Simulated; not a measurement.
Method: DFT PBE, scalar-relativistic, plane waves, PAW. All cells share a 420 eV cutoff and Γ-centred k meshes spaced at most about 0.3 Å⁻¹ (about 0.25 or finer for metals, 2π included). No spin polarisation.

Each guess is relaxed in cell and atoms at zero pressure, on a coarse mesh first where it starts far from rest and then on a converged one. The steps can't lower the symmetry of the start, but it can rise. Energies are static (0 K, no zero-point motion).

Two unrelaxed guesses for BCl:

Guess 1.

```
CELL_PARAMETERS angstrom
0.00000 2.45259 2.45259
2.45259 0.00000 2.45259
2.45259 2.45259 0.00000
ATOMIC_POSITIONS crystal
B 0.00000 0.00000 0.00000
Cl 0.75000 0.75000 0.75000
```

Guess 2.

```
CELL_PARAMETERS angstrom
3.41255 0.00000 0.00000
-1.70627 2.95535 0.00000
0.00000 0.00000 3.99124
ATOMIC_POSITIONS crystal
B 0.00000 0.00000 0.00000
Cl 0.00000 0.00000 0.50000
```

Question: Where do they end, and which end is lower?

Answer: Guess 2 ends lower, by 194 meV/atom. Guess 1: F-43m at 14.8 Å³/atom → F-43m (zinc blende type) at 25.1 Å³/atom; Guess 2: P6/mmm at 20.1 Å³/atom → P6/mmm at 16.2 Å³/atom. Counting Cl atoms around B (those within 1.25 times the shortest such distance or 1.15 times the sum of covalent radii; the shortest distance is added where it is long for a bond), the end of guess 1 has B 4 from 2.5 Å and the end of guess 2 has B 2. End of guess 1. Conventional cell: a = 5.859 Å. Around B lie 4 Cl at 2.54 Å; around Cl lie 4 B at 2.54 Å. End of guess 2. Conventional cell: a = 3.110 Å, c = 3.871 Å. B is surrounded by 2 Cl at 1.94 Å; Cl is surrounded by 2 B at 1.94 Å.

Ends held by symmetry can be saddle points. Neither end is the lowest form computed: that has space group P4_2/nmc (No. 137), is reached from a cell as deposited in COD and lies 1.78 eV/atom below the better end. Even the lowest of the cells shown lies +1.39 eV/atom against the elements. Weakly bound directions are ill-defined at this level, which has no dispersion term (P6/mmm), and this can change margins and order among such cells. Some structure types and database cells were kept out of the candidates from the start, so a known form may be missing.
